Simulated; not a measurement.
## Relaxing platinum (fcc)

The calculation used DFT, BLYP, plane waves (420 eV) with PAW, scalar-relativistic. The PAW files were generated under PBE, with cores re-solved for the functional.

k-point mesh 14×14×14, Fermi-Dirac smearing 0.1 eV, no spin polarisation. Cell and atoms relax.

Starting structure:

```
Pt
1.0
     0.00000    1.96155    1.96155
     1.96155    0.00000    1.96155
     1.96155    1.96155    0.00000
Pt
1
Cartesian
  0.0000 0.0000 0.0000
```

Task: What cell does the relaxation end in?

Result: Fm-3m with a = 4.053 Å; 16.65 Å³ per atom against 15.09 at the start (10.3 %).

Task: How much energy does the relaxation gain?

Result: 110.6 meV per atom.

Run time: the BLYP relaxation behind this took 7.7 s of wall time on one thread (processor not recorded). The program was a development build.
